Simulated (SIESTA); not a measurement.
## Mg5Se under changes of volume

One of the cells (23.944 Å³/atom); the others are scaled copies at fixed shape and fractional positions:

```
CELL_PARAMETERS angstrom
5.45637 -1.73191 0.00000
5.45637 1.73191 0.00000
-2.40632 0.00000 7.60144
ATOMIC_POSITIONS crystal
Se 0.58323 0.58323 0.70353
Mg 0.27959 0.27959 0.67299
Mg 0.95013 0.95013 0.45440
Mg 0.65687 0.65687 0.29167
Mg 0.33964 0.33964 0.10467
Mg 0.02386 0.02386 0.93941
```

The cell comes from a database or a generator and needn't be the stable form of this composition.

```yaml
Program: SIESTA 5.4.2
Functional: PBEsol
Potentials_or_basis: PseudoDojo 0.4 standard (PBEsol files)
Basis: DZP (energy shift 0.003 Ry; two zetas on semicore shells)
Grid_cutoff: 800 Ry
Energy_shift: 0.003 Ry
k_mesh: 8 × 8 × 4
Occupations: fermi-dirac, width 0.05 eV
Spin: no spin polarisation
```

```csv
volume (Å³/atom),energy over the lowest point (meV/atom),pressure (GPa),largest force (eV/Å)
22.066,15.36,3.3,0.244
22.536,7.28,2.2,0.199
23.005,2.22,1.3,0.156
23.944,0.00,-0.4,0.118
24.414,?,?,?
24.883,6.62,-1.8,0.090
```

What does the run at 24.414 Å³/atom give?

Energy over the lowest point 2.31 meV/atom; pressure -1.1 GPa; largest force 0.104 eV/Å.

Worked out: A Birch-Murnaghan fit of order 3 (a polynomial in V^(-2/3)) to the other rows has its minimum at 23.68 Å³/atom with B0 = V·E''(V) = 40 GPa and B' = 4.3 at fixed shape and positions, which overstates the stiffness. It gives 2.32 meV/atom at 24.414 Å³/atom, against the run's 2.31, and -dE/dV = -1.1 GPa, against -1.1.

Energies are extrapolated to zero smearing.

Caveats: the basis of atomic orbitals isn't converged, which shifts pressures, moduli and gaps.

Time and hardware: 6 timed runs behind this (PBEsol single point; inputs of 6 atoms) took 99 s to 2 min of wall time each (median 1.8 min), on one thread of Intel Xeon 6975P-C (Granite Rapids). Launch command of the longest: `siesta Mg5Se.fdf > Mg5Se.out 2>&1`. The hosts were shared with other jobs.
